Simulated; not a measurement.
Runs of the program on MnAu. The structure is cubic, space group Pm-3m (No. 221). The conventional cell has a = 3.208 Å, b = 3.208 Å, c = 3.208 Å, α = 90.00°, β = 90.00°, γ = 90.00°. Around Au (site symmetry m-3m) lie 8 Mn at 2.78 Å. Around Mn (site symmetry m-3m) lie 8 Au at 2.78 Å. The cell comes from a database or a generator and needn't be the stable form of this composition.

| level | U | gap on the mesh (eV) | pressure (GPa) | moment (μB) |
| --- | --- | --- | --- | --- |
| PBEsol+U | Au d U = 6 eV, Mn d U = 6 eV | none | 11.1 | 4.77 |
| PBEsol+U | Au d U = 4 eV, Mn d U = 4 eV | none | 7.0 | (c) |
| PBEsol+U | Au d U = 8 eV, Mn d U = 8 eV | none | 15.2 | (a) |
| PBEsol+U | Au d U = 2 eV, Mn d U = 2 eV | none | (b) | 4.43 |
| PBEsol | - | none | -6.0 | 4.06 |

Alike in all rows: task density of states; potentials or basis all-electron LAPW, scalar-relativistic; spin collinear, ferromagnetic start; cell as given; k mesh 8 × 8 × 8; cutoff (eV) 252; smearing fermi-dirac 0.05 eV; basis error allowed 0.001 eV/atom.

Task: Fill in the values left out.

Result: (a) 4.89; (b) 0.9; (c) 4.70.

Caveats: the magnetic state may not be the lowest (some runs); U is the effective U less J, on atomic orbitals that reach past the spheres (some runs); the U is typed as a test and isn't derived for this compound (some runs).

A k mesh can miss the band edges, and the runs leave out spin-orbit coupling on Au.

A gap of «none» marks a metal or a gap under the smearing width.

Cost: 5 timed runs behind this (inputs of 2 atoms) needed 18 to 24 s of wall time each (median 24 s), on 2 threads of Arm Neoverse V1. Launch command: `dft run input.yaml --threads 2 --pin off --max-ram 6144MiB --backend cpu --events-out ev --progress --plain --runs-dir out`. The hosts were shared with other jobs. The program was a development build.
